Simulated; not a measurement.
I need a relaxation driven by ASE of SnSe, space group Fm-3m. Use the DFT code, driven from Python. Level of theory (first run): LDA, PAW, cutoff 463 eV, 4×4×4 k-points, fixed occupations.

```
Sn Se
1.0
     0.00000    3.01000    3.01000
     3.01000    0.00000    3.01000
     3.01000    3.01000    0.00000
Sn Se
1 1
Direct
  0.00000 0.00000 0.00000
  0.50000 0.50000 0.50000
```

`ase_relax_snse.py`:
```python
# -*- coding: utf-8 -*-
"""Relax SnSe with an ASE optimiser on forces."""

import logging
import sys
import warnings

import dft as az
from ase import Atoms
from ase.calculators.calculator import Calculator, all_changes
from ase.optimize import FIRE
import numpy as np

logging.basicConfig(stream=sys.stdout, format="%(levelname)s %(message)s")
log = logging.getLogger("dft_job")
log.setLevel(logging.INFO)


class DFT(Calculator):
    implemented_properties = ["energy", "free_energy", "forces"]

    def calculate(self, atoms=None, properties=("energy",), system_changes=all_changes):
        super().calculate(atoms, properties, system_changes)
        bare = self.atoms.copy()
        bare.set_constraint()
        bare.set_momenta(None)
        job = (
            az.Crystal.from_ase(bare).calculation()
            .basis(34 * az.Ry)
            .functional(az.Functional.LDA)
            .occupations(az.OccupationsMethod.FIXED)
            .pseudopotentials("paw")
            .kpoints(4, 4, 4)
            .forces()
        )
        report = job.run(threads=1, pin="off").report
        self.results["energy"] = self.results["free_energy"] = report["lagrangian_ev"]
        self.results["forces"] = np.array(report["forces_ev_ang"])


def main():
    warnings.simplefilter("ignore")
    atoms = Atoms(
        ["Sn", "Se"],
        cell=[(0.0, 3.01, 3.01), (3.01, 0.0, 3.01), (3.01, 3.01, 0.0)],
        scaled_positions=[
            (0.0, 0.0, 0.0),
            (0.5, 0.5, 0.5),
        ],
        pbc=True,
    )
    atoms.rattle(0.04, seed=43)
    atoms.calc = DFT()
    before = atoms.get_potential_energy(), atoms.get_volume()
    optimiser = FIRE(atoms, logfile=None)


    def tell():
        fmax = np.linalg.norm(atoms.get_forces(), axis=1).max()
        log.info(f"step {optimiser.nsteps:2d}  E = {atoms.get_potential_energy():.5f} eV  fmax = {fmax:.4f}  V = {atoms.get_volume():.3f} A^3")


    optimiser.attach(tell)
    met = optimiser.run(fmax=0.02, steps=12)
    print("threshold met:", bool(met), " energy gained:", round(before[0] - atoms.get_potential_energy(), 5), "eV")
    print("cell lengths and angles:", np.round(atoms.cell.cellpar(), 3))
    print(np.round(atoms.get_scaled_positions(), 4))


if __name__ == "__main__":
    main()
```

`python ase_relax_snse.py` gives:
```text
INFO step  0  E = -11263.67589 eV  fmax = 0.0485  V = 54.542 A^3
INFO step  1  E = -11263.67593 eV  fmax = 0.0489  V = 54.542 A^3
INFO step  2  E = -11263.67603 eV  fmax = 0.0497  V = 54.542 A^3
INFO step  3  E = -11263.67618 eV  fmax = 0.0508  V = 54.542 A^3
INFO step  4  E = -11263.67638 eV  fmax = 0.0521  V = 54.542 A^3
INFO step  5  E = -11263.67664 eV  fmax = 0.0536  V = 54.542 A^3
INFO step  6  E = -11263.67697 eV  fmax = 0.0551  V = 54.542 A^3
INFO step  7  E = -11263.67737 eV  fmax = 0.0564  V = 54.542 A^3
INFO step  8  E = -11263.67790 eV  fmax = 0.0573  V = 54.542 A^3
INFO step  9  E = -11263.67858 eV  fmax = 0.0571  V = 54.542 A^3
INFO step 10  E = -11263.67942 eV  fmax = 0.0545  V = 54.542 A^3
INFO step 11  E = -11263.68039 eV  fmax = 0.0474  V = 54.542 A^3
INFO step 12  E = -11263.68133 eV  fmax = 0.0321  V = 54.542 A^3
threshold met: False  energy gained: 0.00544 eV
cell lengths and angles: [ 4.257  4.257  4.257 60.    60.    60.   ]
[[0.9785 0.0168 0.993 ]
 [0.5178 0.4764 0.5101]]
```

Reading the output:
- Total energies depend on the potentials; only differences at equal settings carry meaning. A total without «per atom» is that of the cell as typed.
- The calculator gives ASE the free energy under both names; ASE's own meaning of energy is the limit of zero smearing.
- Energy and stress may still move on a finer k-point mesh.
- The starting cell is as deposited in a crystallographic database; the results hold for this polymorph, which needn't be the stable one.
- The whole script took 43 s on 1 thread of Arm Neoverse V1, on a shared host, peak memory 0.46 GiB.

(A comment or docstring line of the script was reworded after the run, the code is as it ran.)
